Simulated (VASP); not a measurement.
# TePt (R-3m) in VASP: notebook

The runs below take TePt through equation of state, with LDA.

All numbers are computed with VASP 6.6.1; they aren't measurements. Logs are shortened: lines on timing, memory, paths and dates and some standing lists are left out, and cuts for length are marked.

## Step 1: The undisturbed crystal

Symmetry: R-3m, No. 166, trigonal system. Conventional cell: a = 3.963 Å, b = 3.963 Å, c = 19.983 Å, α = 90.00°, β = 90.00°, γ = 120.00°. Around Pt (site symmetry 3m) lie 3 Te at 2.59 Å and 3 Pt at 2.72 Å. Te (site symmetry 3m) has 3 Pt at 2.59 Å as nearest neighbours.

## Step 2: Equation of state, LDA, 21.97 Å³/atom

File INCAR:

```
PREC = Accurate ; ENCUT = 900
EDIFF = 1E-8 ; ISMEAR = 0
SIGMA = 0.05 ; LREAL = False
LASPH = True ; NELM = 100
ALGO = Normal ; ISIF = 2
LWAVE = False ; LCHARG = False
GGA = CA ; ADDGRID = False
```

File KPOINTS:

```
Automatic mesh
0
Gamma
  10 10 10
```

File POSCAR:

```
TePt
1.0
    1.9615489382      1.1325008075      6.5937457119
   -1.9615489382      1.1325008075      6.5937457119
    0.0000000000     -2.2650016150      6.5937457119
Pt Te
2 2
Direct
    0.1296666667      0.1296666667      0.1296666667
    0.8703333333      0.8703333333      0.8703333333
    0.4020000000      0.4020000000      0.4020000000
    0.5980000000      0.5980000000      0.5980000000
```

Potentials or basis: VASP PAW LDA potentials, release 64 (Pt, Te).

Command:

```bash
cat potpaw_LDA.64/Pt/POTCAR potpaw_LDA.64/Te/POTCAR > POTCAR
mpirun -np 1 vasp_std > vasp.out
```

OUTCAR:

```text
PREC = Accurate
   ENCUT = 900
   EDIFF = 1E-8
   ISMEAR = 0
   LREAL = False
   LASPH = True
   NELM = 100
   ISIF = 2
   GGA = CA

 ion  position               nearest neighbor table
   1  0.130  0.130  0.130-   3 2.57   3 2.57   3 2.57   2 2.70   2 2.70   2 2.70   4 3.50   4 3.50
                             4 3.50
   2  0.870  0.870  0.870-   4 2.57   4 2.57   4 2.57   1 2.70   1 2.70   1 2.70   3 3.50   3 3.50
                             3 3.50
   3  0.402  0.402  0.402-   1 2.57   1 2.57   1 2.57   2 3.50   2 3.50   2 3.50   4 3.54   4 3.54
                             4 3.54
   4  0.598  0.598  0.598-   2 2.57   2 2.57   2 2.57   1 3.50   1 3.50   1 3.50   3 3.54   3 3.54
                             3 3.54

  LATTYP: Found a trigonal (rhomboedric) cell.
 ALAT       =     6.9719233235
 COS(alpha) =     0.8416846276

  Lattice vectors:

 A1 = (   1.9615489382,   1.1325008075,   6.5937457119)
 A2 = (  -1.9615489382,   1.1325008075,   6.5937457119)
 A3 = (   0.0000000000,  -2.2650016150,   6.5937457119)

Analysis of symmetry for initial positions (statically):
=====================================================================
 Subroutine PRICEL returns:
 Original cell was already a primitive cell.

 Routine SETGRP: Setting up the symmetry group for a
 trigonal (rhombohedral) supercell.

 Subroutine GETGRP returns: Found 12 space group operations
 (whereof 12 operations were pure point group operations)
 out of a pool of 12 trial point group operations.

The static configuration has the point symmetry D_3d.

Analysis of symmetry for dynamics (positions and initial velocities):
=====================================================================
 Subroutine PRICEL returns:
 Original cell was already a primitive cell.

 Routine SETGRP: Setting up the symmetry group for a
 trigonal (rhombohedral) supercell.

 Subroutine GETGRP returns: Found 12 space group operations
 (whereof 12 operations were pure point group operations)
 out of a pool of 12 trial point group operations.

The dynamic configuration has the point symmetry D_3d.

 Subroutine INISYM returns: Found 12 space group operations
 (whereof 12 operations are pure point group operations),
 and found     1 'primitive' translations

----------------------------------------------------------------------------------------

                                     Primitive cell

  volume of cell :      87.8863

  direct lattice vectors                    reciprocal lattice vectors
     1.961548938  1.132500808  6.593745712     0.254900599  0.147166930  0.050552955
    -1.961548938  1.132500808  6.593745712    -0.254900599  0.147166930  0.050552955
     0.000000000 -2.265001615  6.593745712     0.000000000 -0.294333859  0.050552955

  length of vectors
     6.971923324  6.971923324  6.971923324     0.298643637  0.298643637  0.298643637

  position of ions in fractional coordinates (direct lattice)
     0.129666667  0.129666667  0.129666667
     0.870333333  0.870333333  0.870333333
     0.402000000  0.402000000  0.402000000
     0.598000000  0.598000000  0.598000000

  ion indices of the primitive-cell ions
   primitive index   ion index
                 1           1
                 2           2
                 3           3
                 4           4

----------------------------------------------------------------------------------------

 KPOINTS: Automatic mesh

Automatic generation of k-mesh.
 Grid dimensions read from file:
 generate k-points for:   10   10   10

 Generating k-lattice:

  Cartesian coordinates                     Fractional coordinates (reciprocal lattice)
     0.025490060  0.014716693  0.005055296     0.100000000  0.000000000  0.000000000
    -0.025490060  0.014716693  0.005055296     0.000000000  0.100000000  0.000000000
     0.000000000 -0.029433386  0.005055296     0.000000000  0.000000000  0.100000000

  Length of vectors
     0.029864364  0.029864364  0.029864364

  Shift w.r.t. Gamma in fractional coordinates (k-lattice)
     0.000000000  0.000000000  0.000000000

 Subroutine IBZKPT returns following result:
 ===========================================

 Found    116 irreducible k-points:

 Following reciprocal coordinates:
            Coordinates               Weight
  0.000000  0.000000  0.000000      1.000000
  0.100000  0.000000  0.000000      6.000000
  0.200000  0.000000  0.000000      6.000000
  0.300000 -0.000000  0.000000      6.000000
  0.400000 -0.000000  0.000000      6.000000
  0.500000  0.000000  0.000000      3.000000
[... 16 lines left out ...]
  0.300000  0.300000  0.000000      6.000000
  0.400000  0.300000  0.000000     12.000000
 [... further k-points ...]
   k-points           NKPTS =    116   k-points in BZ     NKDIM =    116   number of bands    NBANDS=     20
   number of dos      NEDOS =    301   number of ions     NIONS =      4
   total plane-waves  NPLWV = 343000
   dimension x,y,z NGX =    70 NGY =   70 NGZ =   70
   dimension x,y,z NGXF=   140 NGYF=  140 NGZF=  140
   ions per type =               2   2
   NGX,Y,Z   is equivalent  to a cutoff of  16.69, 16.69, 16.69 a.u.
   NGXF,Y,Z  is equivalent  to a cutoff of  33.38, 33.38, 33.38 a.u.
 SYSTEM =  unknown system
   PREC   = accura    normal or accurate (medium, high low for compatibility)
   ISTART =      0    job   : 0-new  1-cont  2-samecut
   ICHARG =      2    charge: 1-file 2-atom 10-const
   ISPIN  =      1    spin polarized calculation?
   LNONCOLLINEAR =      F non collinear calculations
   LSORBIT =      F    spin-orbit coupling
   LASPH  =      T    aspherical Exc in radial PAW
   ENCUT  =  900.0 eV  66.15 Ry    8.13 a.u.  17.05 17.05 17.05*2*pi/ulx,y,z
   NELM   =    100;   NELMIN=  2; NELMDL= -5     # of ELM steps
   EDIFF  = 0.1E-07   stopping-criterion for ELM
   LREAL  =      F    real-space projection
   EDIFFG = 0.1E-06   stopping-criterion for IOM
   NSW    =      0    number of steps for IOM
   IBRION =     -1    ionic relax: 0-MD 1-quasi-New 2-CG
   NFREE  =      0    steps in history (QN), initial steepest desc. (CG)
   ISIF   =      2    stress and relaxation
   ISYM   =      2    0-nonsym 1-usesym 2-fastsym
   POTIM  = 0.5000    time-step for ionic-motion
   TEBEG  =    0.0;   TEEND  =   0.0 temperature during run
   PSTRESS=    0.0 pullay stress
   NELECT =      32.0000    total number of electrons
   NUPDOWN=      -1.0000    fix difference up-down
   EMIN   =  10.00;   EMAX   =-10.00  energy-range for DOS
   EFERMI =   0.00;   METHOD = LEGACY
   ISMEAR =     0;   SIGMA  =   0.05  broadening in eV -4-tet -1-fermi 0-gaus
   EFERMI_NEDOS =   21; number of points for ismear=-14 and -15
   IALGO  =     38    algorithm
   IMIX   =      4    mixing-type and parameters
     AMIX     =   0.40;   BMIX     =  1.00
     AMIX_MAG =   1.60;   BMIX_MAG =  1.00
  volume/ion in A,a.u.               =      21.97       148.27
  Fermi-wavevector in a.u.,A,eV,Ry     =   1.169009  2.209106 18.593472  1.366582
  Thomas-Fermi vector in A             =   2.305488
   LORBIT       =      0    0 simple, 1 ext, 2 COOP (PROOUT), +10 PAW based schemes
   GGA     = CA    functional components
   LHFCALC =     F    Hartree Fock is set to
   AEXX    =    0.0000 exact exchange contribution
   IVDW    =     0    specifies the selected vdW correction
   LEPSILON=     F    determine dielectric tensor
   LRPA    =     F    only Hartree local field effects (RPA)
 non-spin polarized calculation
 Gauss-broadening in eV      SIGMA  =   0.05
  energy-cutoff  :      900.00
  volume of cell :       87.89
 maximum number of plane-waves:      5432
 NGX is ok and might be reduce to    70
   NGX = 35   NGY = 35   NGZ = 35

 number of electron      32.0000000 magnetization

 Free energy of the ion-electron system (eV)
  ---------------------------------------------------
  ext. energy  EPLUGINS =         0.00000000
  ---------------------------------------------------
  free energy    TOTEN  =       -24.01866669 eV

  energy without entropy =      -24.01658269  energy(sigma->0) =      -24.01762469

 E-fermi :   8.7700     XC(G=0): -11.2539

 val. band max:        8.7563364221   @ k =   0.4000   0.1000   0.0000
 cond. band min:       8.8031862714   @ k =   0.5000   0.3000   0.3000
 fundamental gap:      0.0468498494
 Fermi energy:         8.7699886392

 k-point     1 :       0.0000    0.0000    0.0000
  band No.  band energies     occupation
      1      -4.8236      2.00000
      2      -3.1927      2.00000
      3       1.7424      2.00000
      4       3.0084      2.00000
      5       3.0084      2.00000
      6       3.7214      2.00000
[... 12 lines left out ...]
     19      11.7537      0.00000
     20      13.3594      0.00000

 k-point     2 :       0.1000    0.0000    0.0000
  band No.  band energies     occupation
      1      -4.7150      2.00000
      2      -3.1560      2.00000
      3       1.8519      2.00000
      4       3.0313      2.00000
      5       3.0712      2.00000
      6       3.5767      2.00000
[... 12 lines left out ...]
     19      11.4528      0.00000
     20      13.8318      0.00000

 k-point     3 :       0.2000    0.0000    0.0000
  band No.  band energies     occupation
      1      -4.4105      2.00000
      2      -3.0479      2.00000
      3       2.0967      2.00000
      4       2.9395      2.00000
      5       3.1183      2.00000
      6       3.4998      2.00000
[... 12 lines left out ...]
     19      11.8263      0.00000
     20      13.6701      0.00000

 k-point     4 :       0.3000   -0.0000    0.0000
  band No.  band energies     occupation
      1      -3.9782      2.00000
      2      -2.8953      2.00000
      3       2.1920      2.00000
      4       2.4612      2.00000
      5       3.2785      2.00000
      6       3.9419      2.00000
[... 12 lines left out ...]
     19      12.1389      0.00000
     20      12.8494      0.00000

 k-point     5 :       0.4000   -0.0000    0.0000
  band No.  band energies     occupation
      1      -3.5426      2.00000
      2      -2.7879      2.00000
      3       1.9582      2.00000
      4       2.3148      2.00000
      5       3.4756      2.00000
      6       4.3182      2.00000
[... 12 lines left out ...]
     19      11.2512      0.00000
     20      12.7108      0.00000

 k-point     6 :       0.5000    0.0000    0.0000
  band No.  band energies     occupation
      1      -3.3252      2.00000
      2      -2.7815      2.00000
      3       1.9461      2.00000
      4       2.1914      2.00000
      5       3.5878      2.00000
      6       4.1116      2.00000
[... 12 lines left out ...]
     19      10.7812      0.00000
     20      12.6839      0.00000

 k-point     7 :       0.1000    0.1000    0.0000
  band No.  band energies     occupation
      1      -4.7053      2.00000
      2      -3.1769      2.00000
      3       1.8886      2.00000
      4       3.0453      2.00000
      5       3.0535      2.00000
      6       3.5886      2.00000
[... 12 lines left out ...]
     19      11.1846      0.00000
     20      13.7984      0.00000
[... 277 lines left out ...]
 k-point    20 :      -0.4000    0.2000    0.0000
  band No.  band energies     occupation
      1      -3.1971      2.00000
      2      -2.7401      2.00000
      3       2.2452      2.00000
      4       2.5162      2.00000
      5       3.3532      2.00000
      6       3.8089      2.00000
[... 12 lines left out ...]
     19      11.6979      0.00000
     20      14.0584      0.00000

 k-point    21 :      -0.3000    0.2000   -0.0000
  band No.  band energies     occupation
      1      -3.3970      2.00000
      2      -2.7203      2.00000
      3       2.1692      2.00000
      4       2.5729      2.00000
      5       3.1927      2.00000
      6       3.8515      2.00000
[... 12 lines left out ...]
     19      12.2612      0.00000
     20      14.0741      0.00000

 k-point    22 :      -0.2000    0.2000    0.0000
  band No.  band energies     occupation
      1      -3.7710      2.00000
      2      -2.8035      2.00000
      3       2.2925      2.00000
      4       2.5228      2.00000
      5       3.3482      2.00000
      6       3.7061      2.00000
[... 12 lines left out ...]
     19      12.8942      0.00000
     20      14.3269      0.00000

 k-point    23 :       0.3000    0.3000    0.0000
  band No.  band energies     occupation
      1      -3.8837      2.00000
      2      -3.0543      2.00000
      3       2.4703      2.00000
      4       2.7457      2.00000
      5       3.3105      2.00000
      6       3.4455      2.00000
[... 12 lines left out ...]
     19      12.0368      0.00000
     20      13.2578      0.00000

 k-point    24 :       0.4000    0.3000    0.0000
  band No.  band energies     occupation
      1      -3.5859      2.00000
      2      -2.9806      2.00000
      3       2.2357      2.00000
      4       2.8761      2.00000
      5       3.4168      2.00000
      6       3.5143      2.00000
[... 12 lines left out ...]
     19      12.3961      0.00000
     20      13.5300      0.00000

 [... further k-points ...]

------------------------ aborting loop because EDIFF is reached ----------------------------------------

  FORCE on cell =-STRESS in cart. coord.  units (eV):
  Direction    XX          YY          ZZ          XY          YZ          ZX
  --------------------------------------------------------------------------------------
  -------------------------------------------------------------------------------------
  Total        0.9543992      0.9543992      0.6889540      0.0000000      0.0000000      0.0000000
  in kB       17.3988092     17.3988092     12.5597116      0.0000000      0.0000000      0.0000000
  external PRESSURE =      15.7857766 kB  Pullay stress =       0.0000000 kB

 VOLUME and BASIS-vectors are now :
 -----------------------------------------------------------------------------
  energy-cutoff  :      900.00
  volume of cell :       87.89
      direct lattice vectors                 reciprocal lattice vectors
     1.961548938  1.132500808  6.593745712     0.254900599  0.147166930  0.050552955
    -1.961548938  1.132500808  6.593745712    -0.254900599  0.147166930  0.050552955
     0.000000000 -2.265001615  6.593745712     0.000000000 -0.294333859  0.050552955

 POSITION                                       TOTAL-FORCE (eV/Angst)
 -----------------------------------------------------------------------------------
      0.00000      0.00000      2.56497         0.000000     -0.000000      0.202059
      0.00000      0.00000     17.21627         0.000000      0.000000     -0.202059
      0.00000      0.00000      7.95206         0.000000     -0.000000     -0.306073
      0.00000      0.00000     11.82918         0.000000      0.000000      0.306073
 -----------------------------------------------------------------------------------
    total drift:                                0.000000     -0.000000      0.000000

  FREE ENERGIE OF THE ION-ELECTRON SYSTEM (eV)
  ---------------------------------------------------
  free  energy   TOTEN  =       -24.0186666943 eV

  energy  without entropy=      -24.0165826886  energy(sigma->0) =      -24.01762469
```

Wall time 15 min (1 thread of Intel Xeon 6975P-C (Granite Rapids), shared host); peak memory 0.83 GiB.

Results:

| Quantity | Value |
| --- | --- |
| Free energy | -24.0187 eV |
| Pressure | 1.6 GPa |
| Largest force | 0.306 eV/Å |
| Band gap on the k mesh | none (metal or under the smearing width) |

## Step 3: Equation of state, LDA, 23.33 Å³/atom

INCAR is that of step 2.

KPOINTS is that of step 2.

File POSCAR:

```
TePt
1.0
    2.0011868688      1.1553857774      6.7269885947
   -2.0011868688      1.1553857774      6.7269885947
    0.0000000000     -2.3107715549      6.7269885947
Pt Te
2 2
Direct
    0.1296666667      0.1296666667      0.1296666667
    0.8703333333      0.8703333333      0.8703333333
    0.4020000000      0.4020000000      0.4020000000
    0.5980000000      0.5980000000      0.5980000000
```

Potentials or basis: VASP PAW LDA potentials, release 64 (Pt, Te).

Command:

```bash
cat potpaw_LDA.64/Pt/POTCAR potpaw_LDA.64/Te/POTCAR > POTCAR
mpirun -np 1 vasp_std > vasp.out
```

Wall time 15 min (1 thread of Intel Xeon 6975P-C (Granite Rapids), shared host); peak memory 0.82 GiB.

It converged, with:

```yaml
Free_energy: -23.9345 eV
Pressure: -6.1 GPa
Largest_force: 0.416 eV/Å
Band_gap_on_the_k_mesh: none (metal or under the smearing width)
```

## Step 4: Equation of state, LDA, 21.97 Å³/atom

File INCAR:

```
PREC = Accurate ; ENCUT = 520
EDIFF = 1E-7 ; ISMEAR = 0
SIGMA = 0.05 ; LREAL = False
LASPH = True ; NELM = 100
ALGO = Normal ; ISIF = 2
LWAVE = False ; LCHARG = False
GGA = CA ; ADDGRID = False
```

File KPOINTS:

```
Automatic mesh
0
Gamma
  7 7 7
```

File POSCAR:

```
TePt
1.0
    1.9615489382      1.1325008075      6.5937457119
   -1.9615489382      1.1325008075      6.5937457119
    0.0000000000     -2.2650016150      6.5937457119
Pt Te
2 2
Direct
    0.1296666667      0.1296666667      0.1296666667
    0.8703333333      0.8703333333      0.8703333333
    0.4020000000      0.4020000000      0.4020000000
    0.5980000000      0.5980000000      0.5980000000
```

Command:

```bash
cat potpaw_LDA.64/Pt/POTCAR potpaw_LDA.64/Te/POTCAR > POTCAR
mpirun -np 1 vasp_std > vasp.out
```

It took 2.4 min on 1 thread of Intel Xeon 6975P-C (Granite Rapids), shared host; peak memory 0.34 GiB.

The run converged, but some of its settings lie outside the range that counts as converged, so its numbers aren't taken as properties of the crystal.

What came out:

* Free energy: -24.0241 eV
* Pressure: 1.4 GPa
* Largest force: 0.314 eV/Å
* Band gap on the k mesh: none (metal or under the smearing width)

## Step 5: Equation of state, LDA, 23.33 Å³/atom

INCAR is that of step 4.

KPOINTS is that of step 4.

File POSCAR:

```
TePt
1.0
    2.0011868688      1.1553857774      6.7269885947
   -2.0011868688      1.1553857774      6.7269885947
    0.0000000000     -2.3107715549      6.7269885947
Pt Te
2 2
Direct
    0.1296666667      0.1296666667      0.1296666667
    0.8703333333      0.8703333333      0.8703333333
    0.4020000000      0.4020000000      0.4020000000
    0.5980000000      0.5980000000      0.5980000000
```

Command:

```bash
cat potpaw_LDA.64/Pt/POTCAR potpaw_LDA.64/Te/POTCAR > POTCAR
mpirun -np 1 vasp_std > vasp.out
```

Run time: 2.2 min. Hardware: 1 thread of Intel Xeon 6975P-C (Granite Rapids), shared host; peak memory 0.32 GiB.

The run converged, but some of its settings lie outside the range that counts as converged, so its numbers aren't taken as properties of the crystal.

Results:

| Property | Result |
| --- | --- |
| Free energy | -23.9371 eV |
| Pressure | -6.2 GPa |
| Largest force | 0.397 eV/Å |
| Band gap on the k mesh | none (metal or under the smearing width) |

## Step 6: Equation of state, LDA, 21.97 Å³/atom

INCAR is that of step 5.

File KPOINTS:

```
Automatic mesh
0
Gamma
  8 8 8
```

File POSCAR:

```
TePt
1.0
    1.9615489382      1.1325008075      6.5937457119
   -1.9615489382      1.1325008075      6.5937457119
    0.0000000000     -2.2650016150      6.5937457119
Pt Te
2 2
Direct
    0.1296666667      0.1296666667      0.1296666667
    0.8703333333      0.8703333333      0.8703333333
    0.4020000000      0.4020000000      0.4020000000
    0.5980000000      0.5980000000      0.5980000000
```

Potentials or basis: VASP PAW LDA potentials, release 64 (Pt, Te).

Command:

```bash
cat potpaw_LDA.64/Pt/POTCAR potpaw_LDA.64/Te/POTCAR > POTCAR
mpirun -np 1 vasp_std > vasp.out
```

Run time: 3.3 min. Hardware: 1 thread of Intel Xeon 6975P-C (Granite Rapids), shared host; peak memory 0.37 GiB.

The run converged, but some of its settings lie outside the range that counts as converged, so its numbers aren't taken as properties of the crystal.

Results:

```yaml
Free_energy: -24.0164 eV
Pressure: 1.5 GPa
Largest_force: 0.314 eV/Å
Band_gap_on_the_k_mesh: none (metal or under the smearing width)
```

(Continued in part 2 of 7.)
